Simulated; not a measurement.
# SrBiClO2: one candidate structure

Where does SrBiClO2 go from the start given, structure listed in a database for this formula (Cmcm, No. 63)?

Method: DFT PBEsol, scalar-relativistic, plane waves, PAW.

### Step 1. Starting point

It takes space group Cmcm (No. 63, orthorhombic). Conventional cell: a = 5.793 Å, b = 12.718 Å, c = 5.681 Å, α = 90.00°, β = 90.00°, γ = 90.00°. Around Sr (site symmetry m2m) lie 4 O at 2.50 Å and 4 Cl at 3.33 to 3.45 Å. Bi (site symmetry m2m) is surrounded by 4 O at 2.22 Å. Around Cl (site symmetry m2m) lie 4 Sr at 3.33 to 3.45 Å and 4 Bi at 3.57 to 3.61 Å. Around O (site symmetry 2) lie 2 Bi at 2.22 Å and 2 Sr at 2.50 Å.

Coordinates:

```cif
data_structure
_symmetry_space_group_name_H-M 'Cmcm'
_symmetry_Int_Tables_number 63
_cell_length_a 5.7931
_cell_length_b 12.7178
_cell_length_c 5.6805
_cell_angle_alpha 90.000
_cell_angle_beta 90.000
_cell_angle_gamma 90.000
_cell_volume 418.52
loop_
_atom_site_label
_atom_site_type_symbol
_atom_site_symmetry_multiplicity
_atom_site_Wyckoff_symbol
_atom_site_fract_x
_atom_site_fract_y
_atom_site_fract_z
_atom_site_occupancy
Sr1 Sr 4 c 0.00000 0.10798 0.75000 1
Bi1 Bi 4 c 0.50000 0.08071 0.25000 1
Cl1 Cl 4 c 0.00000 0.24438 0.25000 1
O1 O 8 e 0.73542 0.00000 0.00000 1
```

### Step 2. A first look at the start

The input, input.yaml:

```yaml
crystal:
  lattice:
    - [2.896572, -6.358909, 0.0]
    - [2.896572, 6.358909, 0.0]
    - [0.0, 0.0, 5.680544]
  atoms:
    - { symbol: Sr, position: [0.892022, 0.107978, 0.25] }
    - { symbol: Sr, position: [0.107978, 0.892022, 0.75] }
    - { symbol: Bi, position: [0.419288, 0.580712, 0.75] }
    - { symbol: Bi, position: [0.580712, 0.419288, 0.25] }
    - { symbol: Cl, position: [0.755615, 0.244385, 0.75] }
    - { symbol: Cl, position: [0.244385, 0.755615, 0.25] }
    - { symbol: O, position: [0.735419, 0.735419, 0.5] }
    - { symbol: O, position: [0.735419, 0.735419, 0.0] }
    - { symbol: O, position: [0.264581, 0.264581, 0.0] }
    - { symbol: O, position: [0.264581, 0.264581, 0.5] }
basis:
  ecutwfc: 420
kpoints:
  mp_grid: { grid: [4, 4, 4] }
hamiltonian:
  xc: pbesol
scf:
  occupations: { method: gaussian, width: 0.1 }
  lower_state_search: "off"
output:
  forces: true
  stress: true
  eigenvalues: true
```

Launch:

```console
$ dft run input.yaml --threads 1 --pin off --max-ram 2560MiB --backend cpu --events-out ev --progress --plain --runs-dir out
```

Output:

```text
Warning: RAYON_NUM_THREADS=1 ignored (pool sized by the plan → 1); use --threads N
Engine: dft, aarch64-unknown-linux-gnu
Pseudopotentials: kind: paw
Pseudopotential: Sr, paw, valence charge 10, recommended cutoff 420 eV (normal), Sr.paw
Pseudopotential: Bi, paw, valence charge 15, recommended cutoff 420 eV (normal), Bi.paw
Pseudopotential: Cl, paw, valence charge 7, recommended cutoff 420 eV (normal), Cl.paw
Pseudopotential: O, paw, valence charge 6, recommended cutoff 420 eV (normal), O.paw
Functional definition: PBEsol
  exchange = pbesol_x
  correlation = pbesol_c
Crystal: 10 atoms, lattice volume = 209.260 Å³
Basis set: ecut = 420 eV, 4115 PW (Γ), exchange–correlation on 96×96×80 points (8 copies of the dense FFT grid, shifted against one another)
Bands: 54, of which v1, the nominal top of the filled ones, is band 44 counted from 1 (43 counted from 0)
Symmetry: 8 space group operations
Space group: Cmcm (ITA 63), of the structure as read, at distance tolerance 5.9e-5 Å
k-points: 21 of 64
Non-local potential: Sr, projectors of the file, l = 0: 3, l = 1: 2, l = 2: 2
Non-local potential: Bi, projectors of the file, l = 0: 2, l = 1: 2, l = 2: 2, l = 3: 2
Non-local potential: Cl, projectors of the file, l = 0: 2, l = 1: 2, l = 2: 2
Non-local potential: O, projectors of the file, l = 0: 2, l = 1: 2, l = 2: 1
PAW form: soft (Blöchl's): semilocal exchange-correlation on the pseudo side does not see the compensation charge
PAW frozen core: Sr, regenerated for the run's functional, and the local potential with it (the file was generated under x = pbe(κ = 0.804, μ = 0.2195149727645171), c = pbe(β = 0.06672455060314922))
PAW frozen core: Bi, regenerated for the run's functional, and the local potential with it (the file was generated under x = pbe(κ = 0.804, μ = 0.2195149727645171), c = pbe(β = 0.06672455060314922))
PAW frozen core: Cl, regenerated for the run's functional, and the local potential with it (the file was generated under x = pbe(κ = 0.804, μ = 0.2195149727645171), c = pbe(β = 0.06672455060314922))
PAW frozen core: O, regenerated for the run's functional, and the local potential with it (the file was generated under x = pbe(κ = 0.804, μ = 0.2195149727645171), c = pbe(β = 0.06672455060314922))
PAW one-centre angular grid: Sr, 110 points (default); XC on 64 Gauss nodes
PAW one-centre angular grid: Bi, 590 points (default); XC on 64 Gauss nodes
PAW one-centre angular grid: Cl, 110 points (default); XC on 64 Gauss nodes
PAW one-centre angular grid: O, 110 points (default); XC on 64 Gauss nodes
Initial density: superposition of atomic densities (neutral atoms: chi_scale 0, normalization atom), corrected by the library's trained network
Initial wavefunctions: pseudopotential atomic-orbital guess
Functional: x = pbesol(κ = 0.804, μ = 0.12345679012345678), c = pbesol(β = 0.046)
SCF iter   1: F=—  HF=-35843.718335 eV  |F-HF|=—  |Δ(HF+E_count)|=         —  Δρ=1.07e-2  dr2=2.31e-1  ethr=1.77e-3  ⟨swp⟩=9.3  Hψ=5898  notcnv=0
preconditioner: auto → Resta (q_TF=auto, 2.362 Å⁻¹)  ε∞=3.1  [insulator: Δε(μ)=3.122 eV  Ē_g=16.175 eV  σ=0.100 eV  W_gap=1.00  n_scr=42 (ndim 8)  ℏωp=23.5 eV  f_vac=0.005  D(μ)=0.00/eV (n_scr^D=0)  ε∞_Penn≈3.1]
SCF iter   2: F=—  HF=-35843.671690 eV  |F-HF|=—  |Δ(HF+E_count)|=   4.66e-2  Δρ=2.60e-3  dr2=1.79e-2  ethr=2.62e-4  ⟨swp⟩=2.0  Hψ=1794  notcnv=0  defer=30
SCF iter   3: F=—  HF=-35843.668563 eV  |F-HF|=—  |Δ(HF+E_count)|=   3.13e-3  Δρ=6.79e-4  dr2=8.01e-4  ethr=2.04e-5  ⟨swp⟩=2.0  Hψ=1410  notcnv=0  defer=19
automatic band count: iteration 3 solves 51 bands in place of 54: the levels show a gap, and the empty bands left out lie too high to hold charge; the band table lists the bands solved (type scf.n_extra_bands for more)
SCF iter   4: F=—  HF=-35843.668699 eV  |F-HF|=—  |Δ(HF+E_count)|=   1.36e-4  Δρ=1.08e-4  dr2=4.22e-5  ethr=9.10e-7  ⟨swp⟩=2.0  Hψ=1412  notcnv=0  defer=19
SCF iter   5: F=—  HF=-35843.668573 eV  |F-HF|=—  |Δ(HF+E_count)|=   1.26e-4  Δρ=3.76e-5  dr2=4.29e-6  ethr=4.80e-8  ⟨swp⟩=2.0  Hψ=1914  notcnv=0  defer=19
SCF iter   6: F=—  HF=-35843.668577 eV  |F-HF|=—  |Δ(HF+E_count)|=   3.51e-6  Δρ=9.82e-6  dr2=2.12e-7  ethr=4.87e-9  ⟨swp⟩=2.0  Hψ=1486  notcnv=0  defer=19
SCF iter   7: F=-35843.668577 eV  HF=-35843.668577 eV  |F-HF|=7.32e-9  |Δ(HF+E_count)|=   1.31e-7  Δρ=2.24e-6  dr2=9.84e-9  ethr=1.14e-10  ⟨swp⟩=12.8  Hψ=5258  notcnv=0
SCF 1 converged in 7 iterations: F = -35843.668577 eV  dr2 = 9.84e-9
SCF converged after 7 iterations
Free energy (F): -35843.668577 eV
Harris-Foulkes:  -35843.668577 eV  (|F-HF|=7.32e-9)
Internal energy: -35843.668577 eV  (E = F + TS)
E sigma→0 (E₀):  -35843.668577 eV
Fermi energy:    7.792086 eV
--- Per-component energies (eV) ---
  E_band       = -481.571336
  E_kinetic    = 2110.431201
  E_local      = -7311.422881  (includes V_loc(G=0)·N_el)
  E_nonlocal   = 1790.259667
  E_hartree    = 2477.881748
  E_xc         = -1147.055288
  E_vxc        = -1227.722777  (∫ρ·V_xc dr)
  E_paw        = -28202.980662  (= ΣΔE_a)
  E_vpaw       = -798.889719  (= ΣTr[D̂ρ^β])
  E_aug_tail   = 0.008841  (compensation charges beyond the density's cutoff)
  E_ewald      = -5561.537419
  E_core_change = 0.746215  (= ΣΔE_core)
  E_smearing   = -0.000000  (= −TS)
  E_closure    = -0.000000  (closes the sum)
  Σ components = -35843.668577   (vs F -35843.668577, Δ=0.00e0)
--- Forces (eV/Å), atoms counted from 1 ---
  atom   1  Sr     0.00000000    -0.26488986     0.00000000
  atom   2  Sr     0.00000000     0.26488986     0.00000000
  atom   3  Bi     0.00000000    -0.42587971     0.00000000
  atom   4  Bi     0.00000000     0.42587971     0.00000000
  atom   5  Cl     0.00000000    -0.01975661     0.00000000
  atom   6  Cl     0.00000000     0.01975661     0.00000000
  atom   7  O     -0.16149990    -0.00000000     0.00000000
  atom   8  O     -0.16149990     0.00000000    -0.00000000
  atom   9  O      0.16149990     0.00000000     0.00000000
  atom  10  O      0.16149990     0.00000000     0.00000000
  max |Σ_I F_I| component: 1.30e-18 eV/Å
--- Stress (GPa, compression-positive) ---
       -3.732629       0.000000       0.000000
        0.000000      -2.909228       0.000000
        0.000000       0.000000      -3.784610
  P = ⅓ Tr σ = -3.4755 GPa (-34.755 kbar)
--- Band table (eV; the first three rows and the last of 21) ---
  k-point 0: bands = ["-26.5539", "-26.5326", "-15.5275", "-15.5136", "-15.4448", "-15.3192", "-15.3186", "-15.3131", "-15.3067", "-15.2857", "-15.2540", "-15.2533", "-11.4427", "-10.3957", "-10.3340", "-9.0981", "-8.6426", "-8.6384", "-8.5958", "-8.5677", "-8.1172", "-7.9511", "-7.3094", "-7.2285", "-3.5540", "-1.5939", "1.9217", "2.6368", "2.6610", "3.3896", "3.4771", "3.8873", "3.8979", "4.5130", "4.5656", "4.5687", "4.7226", "4.7773", "4.8415", "5.2497", "5.6325", "5.7103", "5.7210", "5.7790", "9.7193", "9.8847", "9.9104", "11.4151", "11.7723", "11.8782", "12.6095"]
  k-point 1: bands = ["-26.5508", "-26.5357", "-15.5180", "-15.4880", "-15.4600", "-15.3369", "-15.3160", "-15.3139", "-15.3102", "-15.3067", "-15.2527", "-15.2434", "-11.2942", "-10.5161", "-10.2584", "-9.4161", "-8.6457", "-8.6295", "-8.4776", "-8.4179", "-8.2140", "-8.0058", "-7.2897", "-7.2313", "-3.2296", "-1.8391", "2.2952", "2.5189", "2.6641", "3.0612", "3.7904", "3.9859", "3.9970", "4.1808", "4.4810", "4.7772", "4.7905", "4.8007", "4.8883", "5.1581", "5.2228", "5.4898", "5.6727", "5.7762", "10.0289", "10.0602", "10.4373", "11.0389", "11.0548", "12.3801", "12.8007"]
  k-point 2: bands = ["-26.5432", "-26.5432", "-15.4917", "-15.4917", "-15.4198", "-15.4198", "-15.3099", "-15.3099", "-15.3087", "-15.3087", "-15.2474", "-15.2474", "-10.9208", "-10.9208", "-9.8909", "-9.8909", "-8.6454", "-8.6454", "-8.3567", "-8.3567", "-8.1655", "-8.1655", "-7.2549", "-7.2549", "-2.4994", "-2.4994", "2.4443", "2.4443", "3.2402", "3.2402", "3.6601", "3.6601", "4.0308", "4.0308", "4.3276", "4.3276", "4.8317", "4.8317", "4.9183", "4.9183", "5.5539", "5.5539", "5.6185", "5.6185", "10.3158", "10.3158", "10.8090", "10.8090", "11.4161", "11.4161", "13.0050"]
  k-point 20: bands = ["-26.5432", "-26.5432", "-15.4915", "-15.4915", "-15.4197", "-15.4197", "-15.3100", "-15.3100", "-15.3085", "-15.3085", "-15.2477", "-15.2477", "-10.9273", "-10.9273", "-9.8941", "-9.8941", "-8.5939", "-8.5939", "-8.4043", "-8.4043", "-8.1612", "-8.1612", "-7.2473", "-7.2473", "-2.5224", "-2.5224", "2.6646", "2.6646", "3.3285", "3.3285", "3.5780", "3.5780", "4.1187", "4.1187", "4.2251", "4.2251", "4.6585", "4.6585", "4.8910", "4.8910", "5.4066", "5.4066", "5.5445", "5.5445", "10.3140", "10.3140", "11.4238", "11.4238", "11.5251", "11.5251", "12.5718"]
```

It took 14 s on 1 thread of Arm Neoverse V1, shared host; peak memory 0.53 GiB.

The probe gives pressure -3.5 GPa, largest force 0.43 eV/Å, gap on this mesh 3.24 eV. With stress or forces this large, a rough relaxation on a coarse mesh goes ahead of the careful one.

(Continued in part 2 of 4.)
